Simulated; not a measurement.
TePd: electron density at the nuclei under pressure

```yaml
crystal:
  lattice:
    - [4.15210, 0.00000, 0.00000]
    - [-2.07605, 3.59582, 0.00000]
    - [0.00000, 0.00000, 5.67190]
  atoms:
    - { symbol: Te, position: [0.33333, 0.66667, 0.25000] }
    - { symbol: Te, position: [0.66667, 0.33333, 0.75000] }
    - { symbol: Pd, position: [0.00000, 0.00000, 0.00000] }
    - { symbol: Pd, position: [0.00000, 0.00000, 0.50000] }
```

Atoms are numbered in the order listed.

The cell is COD entry 9008909, as deposited and not checked against the literature; nothing was relaxed.

Spin polarisation is left out, and whether a magnetic state lies lower isn't shown here.

Spin–orbit coupling is left out, though it moves levels of the heavy atoms by tenths of an eV or more.

Computed with DFT, PBEsol, all-electron PAW with datasets made for the crystal, scalar-relativistic.

Settings: a Γ-centred 11×11×7 k mesh, Fermi–Dirac smearing of 0.03 eV, cutoff 260 eV (chosen by the program for this cell), no spin polarisation.

The contact density is the mean electron density over the nuclear volume; its changes set Mössbauer isomer shifts. Changes below are taken from the unscaled cell, where it is 1.46651e+06 e/Å³ at Te1, 864332 e/Å³ at Pd3.

```tsv
V/V(cell)	P (GPa)	Δρ(0) Te1 (e/Å³)	Δρ(0) Pd3 (e/Å³)
0.9400	7.3	?	?
0.9600	4.3	-1.99	3.21
0.9800	1.6	?	1.58
0.9900	0.4	-0.47	0.79
1.0000	-0.8	0.00	0.00
1.0100	-1.9	0.46	-0.78
1.0200	-2.9	0.91	-1.54
1.0400	-4.8	1.76	-3.05
1.0600	-6.4	2.58	-4.50
```

Problem. Fill in "Δρ(0) Pd3 (e/Å³)" for the row "0.9400".

Solution. 4.88.

Problem. What belongs in the row "0.9400", column "Δρ(0) Te1 (e/Å³)"?

Solution. -3.09.

Problem. What belongs in the row "0.9800", column "Δρ(0) Te1 (e/Å³)"?

Solution. -0.97.

The datasets are made afresh for each cell, so very small changes are uncertain. Scalar relativity leaves out the p1/2 density at heavy nuclei.

Cost: 9 timed runs behind this (inputs of 4 atoms) needed 19 to 38 s of wall time each (median 20 s), on one thread of Arm Neoverse V1 or Arm Neoverse V2. Launch command: `dft run input.yaml --threads 1 --pin off --max-ram 4096MiB --backend cpu --events-out ev --progress --plain --runs-dir out`. The hosts were shared with other jobs. The program was a development build.
